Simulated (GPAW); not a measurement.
# InAs (F-43m) in GPAW: notebook, part 2 of 2

GPAW 26.7.0. The steps go on from the part before.

### Step 6. Equation of state, PBE

Contents of run.py:

```python
from ase import Atoms
from ase.eos import EquationOfState
from ase.io import Trajectory
from ase.units import GPa
from gpaw import GPAW, PW, setup_paths

setup_paths.insert(0, '.')

atoms = Atoms(['In', 'As'],
              cell=[[0.0, 3.018, 3.018],
                    [3.018, 0.0, 3.018],
                    [3.018, 3.018, 0.0]],
              scaled_positions=[[0.0, 0.0, 0.0],
                                [0.75, 0.75, 0.75]],
              pbc=True)

traj = Trajectory('eos.traj', 'w')
volumes, energies = [], []
for x in [0.94, 0.96, 0.98, 1.0, 1.02, 1.04, 1.06]:
    a = atoms.copy()
    a.set_cell(atoms.cell * x**(1 / 3), scale_atoms=True)
    calc = GPAW(mode=PW(600),
                xc='PBE',
                kpts={'size': (6, 6, 6), 'gamma': True},
                occupations={'name': 'fermi-dirac', 'width': 0.05},
                nbands=18,
                convergence={'density': 1e-05, 'energy': 1e-05},
                maxiter=150,
                txt=f'eos-{x:.2f}.txt')
    a.calc = calc
    energies.append(a.get_potential_energy(force_consistent=True))
    volumes.append(a.get_volume())
    p = -a.get_stress()[:3].mean() / GPa
    calc.write(f'eos-{x:.2f}.gpw')
    traj.write(a)
    print(f'{x:.2f} {volumes[-1]:10.4f} A^3 {energies[-1]:14.6f} eV {p:9.3f} GPa', flush=True)

v0, e0, B = EquationOfState(volumes, energies, eos='birchmurnaghan').fit()
print(f'V0 = {v0:.4f} A^3, E0 = {e0:.6f} eV, B0 = {B / GPa:.2f} GPa')
```

Potentials or basis: PAW data sets generated in the run's folder for this functional, pw.

The run is started by

```
$ gpaw-setup -f PBE As In
$ OMP_NUM_THREADS=1 python run.py
```

The program printed:

```text
__  _  _
 | _ |_)|_||  |
 |__||  | ||/\| - 26.7.0

Input parameters:
  mode=PW(ecut=600.0),
  convergence={'density': 1e-05, 'energy': 1e-05},
  kpts=MonkhorstPack(size=(6, 6, 6), gamma=True),
  maxiter=150,
  nbands=18,
  occupations=Occupations(name='fermi-dirac', width=0.05),
  xc=XC(name='PBE')

Diagonalizing LCAO Hamiltonian
Converting LCAO to pw mode

                     As

       In

Atoms  # Å, Bohr magnetons
|   | symbol |        x |        y |        z |    initial magnetic moments |
|---|--------|----------|----------|----------|-----------------------------|
| 0 |     In | 0.000000 | 0.000000 | 0.000000 | ( 0.0000,  0.0000,  0.0000) |
| 1 |     As | 4.465817 | 4.465817 | 4.465817 | ( 0.0000,  0.0000,  0.0000) |

Unit cell  # Å
| periodic |        x |        y |        z |  lengths |    angles |
|----------|----------|----------|----------|----------|-----------|
|      yes | 0.000000 | 2.977211 | 2.977211 | 4.210412 | 60.000000 |
|      yes | 2.977211 | 0.000000 | 2.977211 | 4.210412 | 60.000000 |
|      yes | 2.977211 | 2.977211 | 0.000000 | 4.210412 | 60.000000 |

Number of symmetries: 24
Symmetry operations  # r_c * U_cc + t_c -> r_c
|    | kind |            matrix            |
|----|------|------------------------------|
|  0 |  E   |  1, 0, 0,  0, 1, 0,  0, 0, 1 |
|  1 |  σ   |  1, 0, 0,  0, 0, 1,  0, 1, 0 |
|  2 |  σ   |  1, 0,-1,  0, 1,-1,  0, 0,-1 |
|  3 |  C3  |  1, 0,-1,  0, 0,-1,  0, 1,-1 |
|  4 |  C3  |  1,-1, 0,  0,-1, 1,  0,-1, 0 |
|  5 |  σ   |  1,-1, 0,  0,-1, 0,  0,-1, 1 |
|  6 |  σ   |  0, 1, 0,  1, 0, 0,  0, 0, 1 |
[... 131 lines left out ...]
  Fourier metric: weight=20.0, sigma=0.015

occupation numbers:
  Fermi-Dirac:
    width: 0.0500  # eV

poisson solver:
  ecut: 4800.0  # eV

xc functional:
  name: PBE with 2 nearest neighbor stencil

convergence criteria:
- Maximum integral of absolute [dens]ity change: 1e-05 electrons / valence electron
- Maximum [total energy] change in last 3 cyles: 1e-05 eV / valence electron
- Maximum integral of absolute [eigenst]ate change: 4e-08 eV^2 / valence electron
maximum number of iterations: 150

SCF iterations
|iter     | |      energy | eigst |  dens |
|---------|-|-------------|-------|-------|
|iter:   1| |   -8.038513 | -0.32 |       |
|iter:   2| |   -7.991703 | -2.35 | -1.17 |
|iter:   3| |   -7.809172 | -1.91 | -1.20 |
|iter:   4| |   -7.810334 | -3.29 | -1.80 |
|iter:   5| |   -7.810486 | -4.07 | -2.30 |
|iter:   6| |   -7.810515 | -5.64 | -3.12 |
|iter:   7| |   -7.810519c| -6.63 | -3.56 |
|iter:   8| |   -7.810519c| -8.16c| -4.59 |
|iter:   9| |   -7.810519c| -8.39c| -5.35c|

Converged in 9 steps
Energy contributions relative to reference atoms: (reference = -221478.395442)

Energy contributions:
  Kinetic:          31.070509
  Coulomb:         -28.000862
  Zero:              0.139456
  External:          0.000000
  Xc:              -11.019108
  Entropy:          -0.001027
  Spinorbit:         0.000000
  ----------------------------
  Free energy:      -7.811032
  Extrapolated:     -7.810519

dipole moment: (-16.798512, -16.798512, -16.798512)  # |e|*Ang

Fermi level: 5.420
Eigenvalues  # (at kpt = [0.000, 0.000, 0.000])
| band index |      eig [eV] | occ [0-2] |
|------------|---------------|-----------|
|          0 |        -9.061 |     2.000 |
|        ... |               |           |
|          2 |        -9.061 |     2.000 |
|          3 |        -8.915 |     2.000 |
|          4 |        -8.915 |     2.000 |
|          5 |        -6.820 |     2.000 |
|          6 |         5.351 |     1.597 |
|          7 |         5.351 |     1.597 |
[... 8 lines left out ...]
|         16 |        15.907 |     0.000 |
|         17 |        15.907 |     0.000 |

No gap
No difference between direct/indirect transitions

Stress tensor  # eV/Ang^3
|         x |         y |         z |
|-----------|-----------|-----------|
| -0.044321 | -0.000000 | -0.000000 |
| -0.000000 | -0.044321 |  0.000000 |
| -0.000000 |  0.000000 | -0.044321 |

# Writing to eos-0.96.gpw (mode='')
```

stdout:

```text
0.94    51.6792 A^3      -7.756205 eV     8.843 GPa
0.96    52.7787 A^3      -7.811032 eV     7.101 GPa
0.98    53.8783 A^3      -7.854550 eV     5.537 GPa
1.00    54.9778 A^3      -7.887814 eV     4.110 GPa
1.02    56.0774 A^3      -7.911751 eV     2.820 GPa
1.04    57.1770 A^3      -7.927260 eV     1.660 GPa
1.06    58.2765 A^3      -7.935219 eV     0.618 GPa
<dir> UserWarning: The minimum volume of your fit is not in your volumes.  You may not have a minimum in your dataset!
  warnings.warn(
V0 = 58.9917 A^3, E0 = -7.936607 eV, B0 = 50.66 GPa
```

Results:

* Equilibrium volume: 29.50 Å³/atom (rough: see the caveat)
* Bulk modulus: 51 GPa (rough)

Energy against volume, from the lowest point:
| volume (Å³/atom) | energy (meV/atom) |
| --- | --- |
| 25.840 | 89.51 |
| 26.389 | 62.09 |
| 26.939 | 40.33 |
| 27.489 | 23.70 |
| 28.039 | 11.73 |
| 28.588 | 3.98 |
| 29.138 | 0.00 |

Caveat: the minimum lies near or beyond the end of the volumes run.

### Step 7. Against experiment

Step 2. Measured gap of InAs: 0.418 eV (direct; 4.2 K; a printed reference work, data compilation). This calculation gives 0.00 eV (-0.42 eV). The value is that of revPBE, without temperature or zero-point motion. Semilocal functionals fall short of measured gaps as a rule.
